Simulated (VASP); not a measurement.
This VASP 6.6.1 run on Fe3N needs a look.

Contents of INCAR:

```
SYSTEM = Fe3N
ALGO = Fast
CSHIFT = 0.05
EDIFF = 1E-7
ENCUT = 500
GGA = PE
ISIF = 2
ISMEAR = -5
ISPIN = 2
IVDW = 1
LASPH = .TRUE.
LCHARG = .FALSE.
LMAXMIX = 4
LOPTICS = .TRUE.
LORBIT = 11
LREAL = .FALSE.
LWAVE = .FALSE.
MAGMOM = 3 3 3 3 3 3 0 0
NBANDS = 53
NEDOS = 2000
NELM = 85
NUPDOWN = 40
PREC = Accurate
SIGMA = 0.05
```

The input KPOINTS:

```
k-points
0
G
  7 7 6
  0 0 0
```

Contents of POSCAR:

```
Fe3N
1.0
    4.7160000000      0.0000000000      0.0000000000
   -2.3580000000      4.0841758042      0.0000000000
    0.0000000000      0.0000000000      4.3940000000
Fe N
6 2
Cartesian
   -0.7862751000      1.3618684219      2.1970000000
    1.5717249000      2.7223073823      2.1970000000
    1.5725502000      0.0000000000      2.1970000000
    3.1434498000      0.0000000000      0.0000000000
    0.7862751000      1.3618684219      0.0000000000
   -1.5717249000      2.7223073823      0.0000000000
    2.3580000002      1.3613919346      3.2955000000
   -0.0000000002      2.7227838696      1.0985000000
```

Potentials or basis: VASP PAW PBE potentials, release 64 (Fe, N).

Run with:

```console
$ cat potpaw_PBE.64/Fe/POTCAR potpaw_PBE.64/N/POTCAR > POTCAR
$ mpirun -np 1 vasp_std > vasp.out
```

OUTCAR:

```text
SYSTEM = Fe3N
   EDIFF = 1E-7
   ENCUT = 500
   GGA = PE
   ISIF = 2
   ISMEAR = -5
   ISPIN = 2
   IVDW = 1
   LASPH = .TRUE.
   LORBIT = 11
   LREAL = .FALSE.
   NELM = 85
   NUPDOWN = 40
   PREC = Accurate
  IVDW =   1

 ion  position               nearest neighbor table
   1  1.000  0.333  0.500-   7 1.92   8 1.92   6 2.70   6 2.70   4 2.70   4 2.70   5 2.70   5 2.70
                             3 2.72   3 2.72   2 2.72   2 2.72   2 2.72   3 2.72
   2  0.667  0.667  0.500-   8 1.92   7 1.92   5 2.70   5 2.70   4 2.70   4 2.70   6 2.70   6 2.70
                             3 2.72   3 2.72   1 2.72   1 2.72   1 2.72   3 2.72
   3  0.333  0.000  0.500-   8 1.92   7 1.92   4 2.70   4 2.70   6 2.70   6 2.70   5 2.70   5 2.70
                             2 2.72   1 2.72   1 2.72   2 2.72   2 2.72   1 2.72
   4  0.667  0.000  0.000-   7 1.92   8 1.92   3 2.70   3 2.70   1 2.70   1 2.70   2 2.70   2 2.70
[... 281 lines left out ...]
 -----------------------------------------------------------------------------------
    total drift:                                0.000000     -0.000000      0.000000

  FREE ENERGIE OF THE ION-ELECTRON SYSTEM (eV)
  ---------------------------------------------------
  free  energy   TOTEN  =        10.4239343528 eV

  energy  without entropy=       10.4239343528  energy(sigma->0) =       10.42393435

 total charge

# of ion       s       p       d       tot
------------------------------------------
    1        0.603   0.810   5.601   7.015
    2        0.603   0.810   5.601   7.015
    3        0.603   0.810   5.601   7.015
    4        0.603   0.810   5.601   7.015
    5        0.603   0.810   5.601   7.015
    6        0.603   0.810   5.601   7.015
    7        1.316   2.638   0.000   3.953
    8        1.316   2.638   0.000   3.953
--------------------------------------------------
tot          6.251  10.136  33.606  49.994

 magnetization (x)

# of ion       s       p       d       tot
------------------------------------------
    1        0.289   0.530   4.619   5.438
    2        0.289   0.530   4.619   5.438
    3        0.289   0.530   4.619   5.438
    4        0.289   0.530   4.619   5.438
    5        0.289   0.530   4.619   5.438
    6        0.289   0.530   4.619   5.438
    7        0.172   0.988   0.000   1.160
    8        0.172   0.988   0.000   1.160
--------------------------------------------------
tot          2.077   5.156  27.714  34.948
```

On the terminal:

```text
POSCAR found type information on POSCAR FeN
[... 39 lines left out ...]
 -----------------------------------------------------------------------------
```

Question: How did it end, and where is the flaw?

Answer: Self-consistency was reached. The input holds a flaw that was put in on purpose: moment fixed beyond the electrons at hand (ISPIN = 2; NUPDOWN = 40). The program doesn't stop on it, so the numbers can't be trusted though the run ends normally.

Cost: the VASP run behind this (8 atoms in its input) took 3.2 min on one MPI rank of Intel Xeon 6975P-C (Granite Rapids). The host was shared, so the time is rough.
